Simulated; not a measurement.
Crystal: CoS.

```
CELL_PARAMETERS angstrom
3.62338 0.00000 0.00000
0.00000 3.62338 0.00000
0.00000 0.00000 5.01289
ATOMIC_POSITIONS crystal
Co 0.50000 0.50000 0.00000
Co 0.00000 0.00000 0.00000
S 0.00000 0.50000 0.23491
S 0.50000 0.00000 0.76509
```

Measurements of this composition are mostly on another form, of space group No. 194.

Alike in all runs: program unnamed; functional PBE; potentials or basis built-in PAW; cutoff 420 eV (not typed: the program's choice for these potentials); k mesh 7 × 7 × 6; occupations fermi-dirac, width 0.05 eV.

Starts and where they ended:

| start | free energy over the lowest (meV/atom) | net moment (μB) | site or absolute moments (μB) | gap |
| --- | --- | --- | --- | --- |
| collinear spin, ferrimagnetic start of up to 2 μB | 0.0 | 0.95 | Co +0.45; S +0.02 | none (metal or under the smearing width) |
| collinear spin, ferromagnetic start of up to 2 μB | 0.0 | 0.95 | Co +0.45; S +0.02 | none (metal or under the smearing width) |
| no spin polarisation | 10.8 | - | - | none (metal or under the smearing width) |
| collinear spin, random start of up to 0.92 μB | 0.0 | 0.95 | Co +0.45; S +0.02 | none (metal or under the smearing width) |
| collinear spin, antiferromagnetic start of up to 2 μB | 0.0 | 0.95 | Co +0.45; S +0.02 | none (metal or under the smearing width) |

Allowing spin polarisation gains 11 meV/atom. A still lower state may exist.

Caveats: the starting moments weren't kept (some runs).

Cost: 5 timed runs behind this (PBE single point; inputs of 4 atoms) took 5.1 to 30 s of wall time each (median 25 s), on 2 threads of Arm Neoverse N1. Launch command: `dft run input.yaml --threads 2 --pin off --max-ram 5632MiB --backend cpu --events-out ev --progress --plain --runs-dir out`. The hosts were shared, so the times are rough. The program was a development build.
